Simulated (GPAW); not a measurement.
## WO3: single point with LDA

WO3:

```
W O
1.0
     3.80620    0.00000    0.00000
     0.00000    3.80620    0.00000
     0.00000    0.00000    3.80620
W O
1 3
Direct
  0.00000 0.00000 0.00000
  0.50000 0.00000 0.00000
  0.00000 0.50000 0.00000
  0.00000 0.00000 0.50000
```

The cell comes from a database or a generator and needn't be the stable form of this composition.

```json
{
  "Program": "GPAW 26.7.0",
  "Task": "single point",
  "Functional": "LDA",
  "Potentials or basis": "the program's PAW data sets (release 1.2.1) made for this functional",
  "Cutoff": "600 eV",
  "Basis": "pw",
  "k mesh": "6 × 6 × 6",
  "Occupations": "fermi-dirac, width 0.05 eV",
  "Spin": "no spin polarisation",
  "Maxiter": "120",
  "Convergence": "default"
}
```

The pressure is -13.3 GPa and the band gap on the k mesh is 0.50 eV, indirect (least direct gap 1.57 eV).

Levels at points of the mesh, in eV from the valence-band top:
```tsv
k point	band 13	band 14	band 15	band 16	band 17	band 18	band 19	band 20
(0.00, 0.00, 0.00)	-1.19	-1.07	-1.07	-1.07	0.50	0.50	0.50	5.62
(0.50, 0.00, 0.00)	-2.51	-1.51	-1.09	-1.09	0.55	4.04	4.04	5.63
(0.50, 0.50, 0.00)	-2.28	-1.95	-1.95	-0.01	4.06	4.06	5.41	7.08
(0.50, 0.50, 0.50)	-5.46	0.00	0.00	0.00	5.43	5.43	5.43	8.71
```

Run time: 44 s on 1 thread of Intel(R) Xeon(R) Processor @ 2.50GHz (Skylake/Cascade Lake), on a shared host, peak memory 0.17 GiB.

Caveat: the cutoff is short for stress and forces, so pressures can be off by a GPa or more; spin-orbit coupling is left out, which moves the levels of the heavy elements. A k mesh can miss the band edges.
